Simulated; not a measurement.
# AlH3O3 — ²⁷Al NMR of the central transition

Cell: a computed structure from the Materials Project (it need not be an observed phase).

Space group P-1 (No. 2); a = 5.1809, b = 6.1281, c = 7.0993 Å, α = 85.05°, β = 85.72°, γ = 81.71°.

```csv
site,Wyckoff,site symmetry,x,y,z
Al1,2i,1,0.5188,0.1661,0.8336
Al3,2i,1,0.0012,0.3327,0.6682
H5,2i,1,0.1644,0.9466,0.7911
H7,2i,1,0.6320,0.4582,0.3062
H9,2i,1,0.2770,0.2732,0.3516
H11,2i,1,0.8198,0.7898,0.9035
H13,2i,1,0.7334,0.0902,0.5011
H15,2i,1,0.2272,0.5927,0.9946
O17,2i,1,0.2397,0.0612,0.7114
O19,2i,1,0.7150,0.5586,0.2150
O21,2i,1,0.1477,0.3761,0.4165
O23,2i,1,0.6408,0.8626,0.9158
O25,2i,1,0.7276,0.1822,0.6088
O27,2i,1,0.1969,0.6975,0.0950
```

One atom of each set is listed.

The numbers come from a DFT calculation (r2SCAN, plane waves and PAW, scalar-relativistic, 500 eV cutoff, Γ-centred 5×4×4 k-points, Fermi–Dirac smearing 0.02 eV).

²⁷Al has I = 5/2 and Q = 146.6 mb (Pyykkö 2018); at 18.8 T its Larmor frequency is ν₀ = 208.7 MHz. Only the quadrupole interaction is simulated: positions count from each site's isotropic chemical shift, and J coupling is left out, as are shift anisotropy and dipolar coupling, which fast spinning averages.

**Question.** What does the ²⁷Al spectrum (fast magic-angle spinning) show for each site?

**Answer.** 

| site | first shell | C_Q (MHz) | η | P_Q (MHz) | δ_QIS (ppm) | breadth (kHz) |
| --- | --- | --- | --- | --- | --- | --- |
| Al1 | 6 O at 1.86–1.95 Å | -3.29 | 0.46 | 3.41 | -1.60 | 0.773 |
| Al3 | 6 O at 1.89–1.96 Å | -1.21 | 0.17 | 1.21 | -0.202 | 0.0947 |

δ_QIS = −(ν_Q²/30ν₀²)[I(I+1) − 3/4](1 + η²/3) × 10⁶ ppm with ν_Q = 3|C_Q|/[2I(2I−1)]; it falls as 1/B₀² in ppm, and the breadth as 1/B₀ in kHz.

At this cell the r2SCAN pressure is -5 GPa, so with r2SCAN the cell would shrink if it were relaxed. The entry's cell may itself be off. The largest force is 0.5 eV/Å, so the atoms aren't at the calculated equilibrium and relaxing them would move these values. With these PAW files V_zz is typically within 2 to 3 % of all-electron values, but misses above 10 % occur on Al.

The run took 2.2 min of wall time (2.2 min of CPU time) and 1.3 GiB at its peak, on 1 thread of Intel Xeon Platinum 8259CL CPU @ 2.50GHz (Skylake/Cascade Lake) (x86_64; 32 cores open to the job, memory cap 2.5 GiB, no GPU), a shared host with a load of 0.7 a core.
